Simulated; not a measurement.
Input for the program (plane-wave DFT, PAW):

```yaml
crystal:
  lattice:
    - [1.687913524, 0.9745173274, 9.4555145266]
    - [-1.687913524, 0.9745173274, 9.4555145266]
    - [0.0, -1.9490346549, 9.4555145266]
  atoms:
    - { symbol: Sc, position: [0.2105506786, 0.2105506786, 0.2105506786] }
    - { symbol: Sc, position: [0.7894493214, 0.7894493214, 0.7894493214] }
    - { symbol: Cl, position: [0.3909829195, 0.3909829195, 0.3909829195] }
    - { symbol: Cl, position: [0.6090170805, 0.6090170805, 0.6090170805] }
basis:
  ecutwfc: 420
kpoints:
  mp_grid: { grid: [15, 15, 15] }
hamiltonian:
  xc: pbe
scf:
  occupations: { method: gaussian, width: 0.1 }
output:
  forces: true
  stress: true
  eigenvalues: true
```

Command:
```bash
dft run input.yaml --threads 1 --pin off --max-ram 1331MiB --backend cpu --events-out ev --progress --plain --runs-dir out
```

Theory: DFT PBE, scalar-relativistic, plane waves, PAW.

From the run's log, abridged:

```
Pseudopotentials: kind: paw
Pseudopotential: Sc, paw, valence charge 11, recommended cutoff 420 eV (normal)
Pseudopotential: Cl, paw, valence charge 7, recommended cutoff 420 eV (normal)
Functional definition: PBE
Crystal: 4 atoms, lattice volume = 93.320 Å³
Basis set: ecut = 420 eV, 1825 PW (Γ), FFT grids on a1−a3, a2−a3, a3, exchange–correlation on 48×48×144 points (8 copies of the dense FFT grid, shifted against one another)
Bands: 22, of which v1, the nominal top of the filled ones, is band 18 counted from 1 (17 counted from 0)
Symmetry: 12 space group operations
Space group: R-3m (ITA 166), of the structure as read, at distance tolerance 4.5e-5 Å
k-points: 344 of 3375
Initial density: superposition of atomic densities (neutral atoms: chi_scale 0, normalization atom), corrected by the library's trained network
Initial wavefunctions: pseudopotential atomic-orbital guess
Functional: x = pbe(κ = 0.804, μ = 0.21951497), c = pbe(β = 0.06672455)
SCF iter   1: F=—  HF=-6435.966752 eV  |F-HF|=—  |Δ(HF+E_count)|=         —  Δρ=3.43e-3  dr2=2.75e-2  ethr=1.77e-3  ⟨swp⟩=4.1  Hψ=32772  notcnv=0
SCF iter   2: F=—  HF=-6435.963953 eV  |F-HF|=—  |Δ(HF+E_count)|=   2.80e-3  Δρ=1.92e-3  dr2=4.71e-3  ethr=7.64e-5  ⟨swp⟩=2.0  Hψ=12899  notcnv=0
SCF iter   3: F=—  HF=-6435.963262 eV  |F-HF|=—  |Δ(HF+E_count)|=   6.92e-4  Δρ=8.33e-4  dr2=1.72e-3  ethr=1.31e-5  ⟨swp⟩=2.0  Hψ=10935  notcnv=0
SCF iter   4: F=—  HF=-6435.963086 eV  |F-HF|=—  |Δ(HF+E_count)|=   1.76e-4  Δρ=3.97e-4  dr2=3.38e-4  ethr=4.78e-6  ⟨swp⟩=2.0  Hψ=9647  notcnv=0
SCF iter   5: F=—  HF=-6435.963053 eV  |F-HF|=—  |Δ(HF+E_count)|=   3.32e-5  Δρ=1.38e-4  dr2=2.56e-5  ethr=9.38e-7  ⟨swp⟩=2.2  Hψ=10173  notcnv=0
SCF iter   6: F=—  HF=-6435.963059 eV  |F-HF|=—  |Δ(HF+E_count)|=   6.16e-6  Δρ=6.86e-5  dr2=3.10e-6  ethr=7.10e-8  ⟨swp⟩=2.2  Hψ=10628  notcnv=0
SCF iter   7: F=—  HF=-6435.963061 eV  |F-HF|=—  |Δ(HF+E_count)|=   2.08e-6  Δρ=3.42e-5  dr2=4.26e-7  ethr=8.60e-9  ⟨swp⟩=2.0  Hψ=12903  notcnv=0
SCF iter   8: F=-6435.963062 eV  HF=-6435.963062 eV  |F-HF|=1.43e-7  |Δ(HF+E_count)|=   6.95e-7  Δρ=1.41e-5  dr2=6.59e-8  ethr=2.78e-10  ⟨swp⟩=5.1  Hψ=31101  notcnv=0
SCF 1 converged in 8 iterations: F = -6435.963062 eV  dr2 = 6.59e-8
SCF converged after 8 iterations
Free energy (F): -6435.963062 eV
Harris-Foulkes:  -6435.963062 eV  (|F-HF|=1.43e-7)
Internal energy: -6435.916154 eV  (E = F + TS)
E sigma→0 (E₀):  -6435.939608 eV
Entropy (-TS):   -0.046908 eV (-11.727 meV/atom)
Fermi energy:    6.900254 eV
--- Per-component energies (eV) ---
  E_band       = -400.089130
  E_kinetic    = 843.325162
  E_local      = -2668.911035  (includes V_loc(G=0)·N_el)
  E_nonlocal   = 221.242286
  E_hartree    = 965.835149
  E_xc         = -423.325038
  E_vxc        = -502.912621  (∫ρ·V_xc dr)
  E_paw        = -3228.659181  (= ΣΔE_a)
  E_vpaw       = -224.506128  (= ΣTr[D̂ρ^β])
  E_aug_tail   = 0.000199  (compensation charges beyond the density's cutoff)
  E_ewald      = -2145.423697
  E_smearing   = -0.046908  (= −TS)
--- Forces (eV/Å), atoms counted from 1 ---
  atom   1  Sc     0.00000000     0.00000000     1.40940510
  atom   2  Sc     0.00000000     0.00000000    -1.40940510
  atom   3  Cl     0.00000000     0.00000000     1.13226854
  atom   4  Cl     0.00000000     0.00000000    -1.13226854
--- Stress (GPa, compression-positive) ---
        1.847619       0.000000       0.000000
        0.000000       1.847619       0.000000
        0.000000       0.000000      -4.846694
  P = ⅓ Tr σ = -0.3838 GPa (-3.838 kbar)
--- Band table (eV; the first three rows and the last of 344) ---
  k-point 0: bands = ["-42.6815", "-42.6392", "-21.3627", "-21.2083", "-21.2083", "-21.1657", "-21.1657", "-21.1272", "-9.1141", "-8.9705", "1.3390", "2.4239", "4.4787", "4.4787", "4.5524", "4.5524", "4.5887", "6.7467", "8.4755", "8.4755", "8.5212", "8.8078"]
  k-point 1: bands = ["-42.6799", "-42.6385", "-21.3596", "-21.2216", "-21.2113", "-21.1749", "-21.1672", "-21.1240", "-9.0876", "-8.9469", "1.3972", "2.4547", "4.2468", "4.3177", "4.4464", "4.5250", "4.7652", "6.7557", "8.3748", "8.5038", "8.5470", "8.8102"]
  k-point 2: bands = ["-42.6755", "-42.6365", "-21.3513", "-21.2552", "-21.2196", "-21.2001", "-21.1717", "-21.1191", "-9.0113", "-8.8791", "1.5628", "2.5378", "3.7678", "3.8925", "4.3583", "4.4461", "4.9160", "6.7777", "8.1221", "8.5768", "8.5882", "8.8421"]
  k-point 343: bands = ["-42.6799", "-42.6385", "-21.3595", "-21.2216", "-21.2113", "-21.1749", "-21.1672", "-21.1240", "-9.0777", "-8.9574", "1.7477", "1.9134", "4.3112", "4.3549", "4.4754", "4.4950", "5.0795", "6.5093", "8.3669", "8.4967", "8.5951", "8.7858"]
```

The run converged.

The cell holds layers, and where no dispersion correction was added their binding is poorly described. Spin polarisation was left out, and a magnetic state may lie lower.

The PBE single point behind this (4 atoms in its input) took 68 s of wall time on one thread (processor not recorded). The program was a development build.
